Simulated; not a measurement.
Crystal: TiCrP2.

```
CELL_PARAMETERS angstrom
3.45323 0.00000 0.00000
-1.72662 2.99059 0.00000
0.00000 0.00000 5.74769
ATOMIC_POSITIONS crystal
Cr 0.00000 0.00000 0.50000
Ti 0.00000 0.00000 0.00000
P 0.66667 0.33333 0.73385
P 0.33333 0.66667 0.26615
```

The cell comes from a database or a generator and needn't be the stable form of this composition.

Base run:

| Item | Value |
| --- | --- |
| Program | unnamed code |
| Functional | PBEsol |
| Potentials or basis | all-electron LAPW, scalar-relativistic |
| Cutoff | 241 eV (chosen from the basis error) |
| Basis error allowed | 0.002 eV/atom |
| k mesh | 9 × 9 × 5 |
| Occupations | fermi-dirac, width 0.05 eV |
| Spin | collinear spin, ferromagnetic start |
| Starting moments | [3.0, 1.0, 0.0, 0.0] μB |

Its results: pressure -4.8 GPa; net moment 2.37 μB per cell; site moments Cr +2.22; Ti +0.15; P -0.05 μB; largest force 0.076 eV/Å.

Question: The run is repeated on the same cell with these changes: functional from PBEsol to r2SCAN. What comes out?

Answer: Pressure 2.9 GPa; net moment 2.72 μB per cell; site moments Cr +2.71; Ti +0.10; P -0.07 μB; largest force 0.260 eV/Å.

Caveats: a cell with one magnetic atom can't hold antiferromagnetic order, which such compounds often take.

Wall-clock times with 4 atoms in the input: PBEsol band structure, 20 s; r2SCAN band structure, 32 s. They ran on 4 threads of Arm Neoverse V2. Launch command: `dft run input.yaml --threads 4 --pin off --max-ram 12288MiB --backend cpu --events-out ev --progress --plain --runs-dir out`. Each time covers all that its run computed. The hosts were shared, and the program was a development build.
